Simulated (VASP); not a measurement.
**InTe under changes of volume**

One of the cells (29.802 Å³/atom); the others are scaled copies at fixed shape and fractional positions:

```
Te In
1.0
     0.00000    3.10040    3.10040
     3.10040    0.00000    3.10040
     3.10040    3.10040    0.00000
Te In
1 1
Direct
  0.50000 0.50000 0.50000
  0.00000 0.00000 0.00000
```

```yaml
Program: VASP 6.6.1
Functional: PBE
Potentials_or_basis: VASP PAW PBE potentials, release 64 (Te, In_d)
Cutoff: 520 eV
k_mesh: 8 × 8 × 8
Occupations: fermi-dirac, width 0.05 eV
Spin: no spin polarisation
```

```csv
volume (Å³/atom),energy over the lowest point (meV/atom),pressure (GPa)
27.465,70.36,6.9
28.049,47.88,5.4
28.634,30.40,4.2
29.802,?,?
30.387,2.51,1.1
30.971,0.00,0.3
```

Task: What does the run at 29.802 Å³/atom give?

Result: Energy over the lowest point 8.17 meV/atom; pressure 2.0 GPa.

Worked out: A Birch-Murnaghan fit of order 3 (a polynomial in V^(-2/3)) to the other rows has its minimum at 31.20 Å³/atom, just outside them, with B0 = V·E''(V) = 39 GPa and B' = 5.2. It gives 8.17 meV/atom at 29.802 Å³/atom, against the run's 8.17, and -dE/dV = 2.0 GPa, against 2.0.

Energies are extrapolated to zero smearing.

Run times: 6 timed runs behind this (PBE equation of state; inputs of 2 atoms) took 19 to 26 s of wall time each (median 22 s), on one MPI rank of AMD EPYC 9R45 (Zen 5). Launch command: `mpirun -np 1 vasp_std > vasp.out`. The hosts were shared, so the times are rough.
